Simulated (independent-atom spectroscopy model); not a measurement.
**Data sheet for BaSiN₂ from an independent-atom model**

Density 5.322 g/cm³ (from a cell in the Crystallography Open Database); formula mass 193 g/mol; mass fractions Ba 71.0 %, Si 14.5 %, N 14.5 %.

**Ion backscattering.** Calculated for a thin film: kinematic factor at the mean atomic weight, Rutherford cross section in the laboratory frame with L'Ecuyer screening, area = atoms × cross section. Energy loss, isotope splitting and nuclear resonances are left out, resolution is ideal, and atoms about as light as the ion give no peak.

Conditions: 2.3 MeV ⁴He ions, scattering angle 165°.

```
energy (keV)  assignment  relative intensity  kinematic factor  cross section (b/sr)
         724           N                 2.7            0.3147                0.0421
        1308          Si                 6.1            0.5688                 0.191
        2051          Ba               100.0            0.8917                  3.15
```

**Neutron scattering length density.** Computed from tabulated neutron scattering lengths and cross sections; absorption goes as the wavelength, and magnetic scattering is left out.

Wavelength 1.798 Å.

```
Scattering length density                                : 4.63 × 10⁻⁶ Å⁻²
Critical q                                               : 0.0153 Å⁻¹
Absorption coefficient                                   : 0.0840 cm⁻¹
Incoherent coefficient                                   : 0.0191 cm⁻¹
N × coherent cross section (no crystal structure)        : 0.454 cm⁻¹
1/e length, absorption and incoherent                    : 97.0 mm
X-ray scattering length density at Cu Kα (rₑNΣf₁, Henke) : 38.9 × 10⁻⁶ Å⁻²
```
